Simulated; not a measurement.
## Two inputs for Si3Mo5

Cell: a Materials Project structure (computed, not necessarily an observed phase), taken as it stands.

Space group P6_3/mcm (No. 193); a = 7.3200, c = 5.0677 Å, γ = 120.00°.

```
site  Wyckoff  site symmetry       x       y       z
  Si       6g            m2m  0.3929  0.3929  0.7500
 Mo7       4d            3.2  0.6667  0.3333  0.0000
Mo11       6g            m2m  0.7602  0.7602  0.7500
```

One atom of each set is listed.

Reference run. Level of theory: DFT, PBE, plane waves and PAW (field gradients read without the response of the frozen cores, which leaves them typically 4 to 6 % off), scalar-relativistic, 420 eV cutoff, Γ-centred 5×5×7 k-points, Fermi–Dirac smearing 0.05 eV.

**Question.** The input is changed as follows: `basis.ecutwfc`: not typed → 250 eV; `scf.mixing.preconditioner`: not typed → kerker; `hamiltonian.pseudopotentials`: {kind: paw, frozen_core: stored} → {kind: paw, source: dft}. What happens to V_zz (10²¹ V/m²) and η?

**Answer.** 

| site | V_zz reference | η reference | V_zz changed | η changed |
| --- | --- | --- | --- | --- |
| Si | 3.43 | 0.61 | 3.69 | 0.59 |
| Mo7 | -6.22 | 0.00 | -4.26 | 0.00 |
| Mo11 | -4.42 | 0.65 | -4.27 | 0.55 |

The largest change of V_zz is on Mo7, from -6.22 to -4.26. In per cent, |V_zz| changes by +7 on Si, -32 to -3 on Mo (all sites that start above 2). The changed run reads another set of PAW files. At these positions the changed run has forces up to 0.3 eV/Å, so its atoms aren't at their own equilibrium. Its pressure is -5 GPa, against -1 GPa in the reference run. SCF iterations: 7 and 9. New warnings: cutoff below recommended. In the changed run the cutoff of 250 eV lies below the one recommended for these PAW files, so its values aren't converged ones.

On the reference run: The run finds no gap above 0.1 eV (a metal, or nearly one), so the gradients can move by 10 % or more with the k-mesh. Without spin–orbit coupling (the program notes it for Mo) the gradients can shift by some per cent, and by up to a factor of two, as the program warns.

Cost: of two timed runs behind this (inputs of 16 atoms), the shorter took 15 s of wall time and the longer 21 s, on one thread of AMD EPYC 9R14 (Zen 4). Launch command: `dft run input.yaml --threads 1 --pin off --max-ram 3072MiB --backend cpu --events-out ev --progress --plain --runs-dir out`. The hosts were shared, and the program was a development build.
